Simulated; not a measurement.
# Zr3N4 under strain — field gradients at the nuclei

The cell is a structure deposited in the COD, relaxed with PBE at fixed cell and then changed (z stretched by 3 %, ions relaxed).

```yaml
crystal:
  lattice:
    - [-3.37000, 3.37000, 3.47110]
    - [3.37000, -3.37000, 3.47110]
    - [3.37000, 3.37000, -3.47110]
  atoms:
    - { symbol: Zr, position: [0.25000, 0.62957, 0.37957] }
    - { symbol: Zr, position: [0.37043, 0.25000, 0.62043] }
    - { symbol: Zr, position: [0.75000, 0.87043, 0.12043] }
    - { symbol: Zr, position: [0.12957, 0.75000, 0.87957] }
    - { symbol: Zr, position: [0.62500, 0.37500, 0.25000] }
    - { symbol: Zr, position: [0.87500, 0.12500, 0.75000] }
    - { symbol: N, position: [0.12953, 0.13104, 0.13134] }
    - { symbol: N, position: [0.86896, 0.50030, 0.99849] }
    - { symbol: N, position: [0.49970, 0.99819, 0.36866] }
    - { symbol: N, position: [0.00181, 0.87047, 0.50151] }
    - { symbol: N, position: [0.37047, 0.50181, 0.00151] }
    - { symbol: N, position: [0.63104, 0.62953, 0.63134] }
    - { symbol: N, position: [0.00030, 0.36896, 0.49849] }
    - { symbol: N, position: [0.49819, 0.99970, 0.86866] }
```

Atom numbers follow the list; atoms alike are taken as one site, whose name carries the number of the first.

Computed with an electronic-structure code: DFT, PBE, plane waves and PAW, scalar-relativistic, 420 eV cutoff, Γ-centred 6×6×6 k-points, Fermi–Dirac smearing 0.02 eV.

V_zz is the principal component of the electric field gradient with the largest magnitude, η = (V_xx − V_yy)/V_zz and C_Q = eQV_zz/h.

Zr-91: I = 5/2, Q = -176.0 mb; ¹⁴N: I = 1, Q = 20.44 mb. Q values from Pyykkö, Mol. Phys. 116, 1328 (2018).

Q: What field gradients does the calculation give at each kind of site?

A: 

```csv
site,atoms (order as listed),first shell,V_zz (10²¹ V/m²),η,C_Q (MHz)
Zr1,"1, 2, 3, 4",8 N at 2.22–2.51 Å,10.64,0.43,-45.3
Zr5,"5, 6",8 N at 2.21–2.53 Å,14.64,0.00,-62.3
N,"7, 8, 9, 10, 11, 12, …",6 Zr at 2.21–2.53 Å,0.95,0.36,0.469
```

An axis of threefold or higher order runs through Zr5, so V_zz lies along it and η is zero.

Without spin–orbit coupling (the program notes it for Zr) the gradients can shift by some per cent, and by up to a factor of two, as the program warns. With a gap of 0.6 eV on this mesh, small gradients can still move by 0.1 × 10²¹ V/m² or more as the k-mesh gets denser.

The relaxation (6 steps) took 39 s of wall time (2.3 min of CPU time) and 0.86 GiB at its peak, on 4 threads of Intel Xeon Platinum 8259CL CPU @ 2.50GHz (Skylake/Cascade Lake) (x86_64; 16 cores open to the job, memory cap 8.0 GiB, no GPU), a shared host with a load of 0.6 a core.
